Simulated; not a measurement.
Rb₂PdC₂ (P-3m1)

Level of theory: DFT LDA, scalar-relativistic, plane waves, PAW.

Plane waves to 420 eV, a k mesh through Γ of 6×6×6 on the computed 5-atom cell and Gaussian smearing (0.02 eV); no spin polarisation.

The structure is relaxed at this level of theory with its symmetry kept. Whether it is the stable form of this composition wasn't checked.

```
Rb Pd C
1.0
     5.20497    0.00000    0.00000
    -2.60249    4.50764    0.00000
     0.00000    0.00000    5.19586
Rb Pd C
2 1 2
Direct
  0.33333 0.66667 0.27932
  0.66667 0.33333 0.72068
  0.00000 0.00000 0.00000
  0.00000 0.00000 0.37860
  0.00000 0.00000 0.62140
```

| Quantity | Value |
| --- | --- |
| Space group | P-3m1 (No. 164) |
| Volume per atom | 24.38 Å³ |
| Formation energy from the elements' standard states (uncorrected) | +0.071 eV/atom |
| Kohn–Sham band gap | 1.52 eV, direct at L |
| Löwdin character of the top 1 eV of the valence band | Pd 4d 53 %, C 2p 30 %, Rb 5s 8 %, unprojected 6 % |
| Electron masses at the edge by Cartesian direction of the standard setting (m_e; degenerate bands sorted by energy; no spin-orbit coupling) | x: 0.80; y: 0.79; z: 0.21 |
| Hole masses at the edge by Cartesian direction of the standard setting (m_e; degenerate bands sorted by energy; no spin-orbit coupling) | x: 4.7; y: 9.8; z: 0.18 |
| Bulk modulus | 30 GPa |
| Its pressure derivative | 4.9 |
| Electronic dielectric constant xx, yy, zz of the standard setting (independent particles) | 4.7, 4.7, 9.8 |

Timing: 15 of the runs behind this needed 0.36 s to 2.3 min of wall time each (median 26 s), on 1 to 4 threads of Intel Xeon Platinum 8375C (Ice Lake) or Intel Xeon at 2.5 GHz (Skylake/Cascade Lake), where recorded. Among them: LDA fixed-volume relaxation (7 runs), 25 to 31 s each on one thread; LDA single point, 73 s on one thread. The times give a sense of scale, and aren't a controlled comparison. Some hosts were shared, and the program was a development build.
